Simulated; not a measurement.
HfCo:

```xyz
2
Lattice="3.1640 0.0000 0.0000 0.0000 3.1640 0.0000 0.0000 0.0000 3.1640" Properties=species:S:1:pos:R:3 pbc="T T T"
Hf    1.5820    1.5820    1.5820
Co    0.0000    0.0000    0.0000
```

```yaml
Program: an electronic-structure code
Task: relaxation of cell and atoms
Functional: RPBE
Potentials_or_basis: all-electron LAPW, scalar-relativistic
Basis_error_allowed: 0.001 eV/atom
k_mesh: 6 × 6 × 6
Occupations: fermi-dirac, width 0.05 eV
Spin: collinear spin, ferromagnetic start
Starting_moments: "[0.0, 2.0] μB"
```

At the start: volume 15.84 Å³/atom.

Q: Where does the relaxation end?

A: Over 5 steps the energy falls by 10.7 meV/atom and the volume is 16.44 Å³/atom (+3.8 %); space group Pm-3m (No. 221, to 0.05 Å); moment 1.03 μB per cell.

The path:
```tsv
step	energy change (eV)	largest force (eV/Å)	volume (Å³)
1	0.0000	0.0000	31.67
2	-0.0048	0.0000	34.03
3	-0.0214	0.0000	32.96
4	-0.0215	0.0000	32.89
5	-0.0215	0.0000	32.89
```

Final structure:
```
CELL_PARAMETERS angstrom
3.20395 0.00000 0.00000
0.00000 3.20395 0.00000
0.00000 0.00000 3.20395
ATOMIC_POSITIONS crystal
Hf 0.50000 0.50000 0.50000
Co 0.00000 0.00000 0.00000
```

Caveat: the k mesh is thin for a metal, which can move the energy by tens of meV per atom.

Cost: the RPBE cell relaxation behind this (2 atoms in its input) took 45 s of wall time on 2 threads of Arm Neoverse V2, with a peak memory of 0.44 GiB. Launch command: `dft run input.yaml --threads 2 --pin off --max-ram 6144MiB --backend cpu --events-out ev --progress --plain --runs-dir out`. The host was shared with other jobs. The program was a development build.
